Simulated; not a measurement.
**Mechanical response of KF (Fm-3m)**

```yaml
crystal:
  lattice:
    - [0.00000, 2.65880, 2.65880]
    - [2.65880, 0.00000, 2.65880]
    - [2.65880, 2.65880, 0.00000]
  atoms:
    - { symbol: K, position: [0.00000, 0.00000, 0.00000] }
    - { symbol: F, position: [0.50000, 0.50000, 0.50000] }
```

Unless marked otherwise, the numbers come from r²SCAN, all-electron LAPW, scalar-relativistic. k mesh 8×8×8, strains of ±0.003, fixed occupations, basis error target 1 meV/atom. The cell was relaxed by PAW under this functional.

The cell is cubic and carries a residual pressure of 0.00 GPa at this level. Each strain component that symmetry leaves independent is applied at ±0.003, the ions relax wherever a strain frees them, and the stress (tension positive, GPa) is read. Shears are engineering strains, γ = 2ε.

```tsv
strain	size	σxx	σyy	σzz	σyz	σxz	σxy
xx	-0.003	-0.2368	-0.0432	-0.0432	0.0000	0.0000	0.0000
xx	+0.003	0.2270	0.0425	0.0425	0.0000	0.0000	0.0000
yz	-0.003	0.0001	0.0000	0.0000	-0.0373	0.0000	0.0000
yz	+0.003	0.0001	0.0000	0.0000	0.0373	0.0000	0.0000
```

A central difference gives one constant, for example C11 ≈ (0.2270 − (-0.2368))/(0.006) = 77.3 GPa; the program then imposes the crystal's symmetry on the whole matrix.

**Question.** What are the independent elastic constants?

**Answer.** C11 = 77.3, C12 = 14.3, C44 = 12.4 GPa.

**Question.** Do they meet the Born conditions?

**Answer.** C11 − C12 = 63.0, C11 + 2C12 = 105.9 and C44 = 12.4 GPa must all be positive, so the crystal is elastically stable; that says nothing yet of its phonons.

**Question.** What moduli does a random aggregate of grains have?

**Answer.** B = (C11 + 2C12)/3 = 35.3 GPa. G_V = (C11 − C12 + 3C44)/5 = 20.1 and G_R = 5(C11 − C12)C44/(4C44 + 3(C11 − C12)) = 16.4, so G_H = 18.2 GPa. Then E = 9BG/(3B + G) = 46.7 GPa, ν = (3B − 2G)/(6B + 2G) = 0.280 and B/G = 1.93, on the ductile side of Pugh's 1.75 (a rule of thumb, made for metals; it doesn't predict ductility here).

**Question.** With the density of 2.566 g/cm³, how fast does sound travel, and what Debye temperature follows?

**Answer.** 

| direction | slow (m/s) | middle (m/s) | fast (m/s) |
| --- | --- | --- | --- |
| [100] | 2202 | 2202 | 5488 |
| [110] | 2202 | 3504 | 4764 |
| [111] | 3130 | 3130 | 4497 |

The mean of v⁻³ over directions and branches gives v_m = 2908 m/s and θ_D = (ħ/k_B) v_m (6π²n)^(1/3) = 326 K, n being atoms per volume. Young's modulus spans 33 to 73 GPa over directions, and the universal anisotropy index is 1.11.

**Question.** How far do the constants move if PAW replaces LAPW in the same cell?

**Answer.** 

| constant | LAPW (GPa) | PAW (GPa) | difference |
| --- | --- | --- | --- |
| C11 | 77.3 | 77.4 | 0.1 |
| C12 | 14.3 | 14.4 | 0.1 |
| C44 | 12.4 | 12.3 | -0.1 |

**Question.** What happens at 5 GPa (cell relaxed there)?

**Answer.** The volume falls to 0.8977 of its value, and C11 = 131.4, C12 = 21.8, C44 = 9.4 GPa (slopes of the stress), in this structure whether or not another phase takes over.

Limits of these numbers: the frozen-core PAW files of the compared runs were fitted under PBE, their cores solved anew for this functional.

Cost: 3 timed runs behind this (r2SCAN elastic-constant; inputs of 2 atoms) took 16 to 34 s of wall time each, on one thread of Intel Xeon Platinum 8488C (Sapphire Rapids). Launch command: `dft run input.yaml --threads 1 --pin off --max-ram 2560MiB --backend cpu --events-out ev --progress --plain --runs-dir out`. The hosts were shared with other jobs. The program was a development build.
